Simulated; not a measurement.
## NaH: the effect of functional

NaH:

```
Na H
1.0
     0.00000    2.44000    2.44000
     2.44000    0.00000    2.44000
     2.44000    2.44000    0.00000
Na H
1 1
Direct
  0.00000 0.00000 0.00000
  0.50000 0.50000 0.50000
```

Alike in all runs:

* Program: an electronic-structure code
* Task: band structure
* Potentials or basis: all-electron LAPW, scalar-relativistic
* Basis error allowed: 0.001 eV/atom
* k mesh: 9 × 9 × 9
* Occupations: fermi-dirac, width 0.05 eV
* Spin: no spin polarisation

```tsv
functional	cutoff	pressure (GPa)
LDA	151 eV (chosen from the basis error)	?
PBEsol	151 eV (chosen from the basis error)	-1.2
r2SCAN	153 eV (chosen from the basis error)	-1.2
```

Q: What does the run with functional LDA give?

A: Pressure -2.6 GPa.

Runs at the PBE level aren't shown here.

Run times: 3 timed runs behind this (inputs of 2 atoms) needed 3.3 to 5.6 s of wall time each, on one thread of Intel Xeon Platinum 8375C (Ice Lake). The hosts were shared with other jobs. The program was a development build.
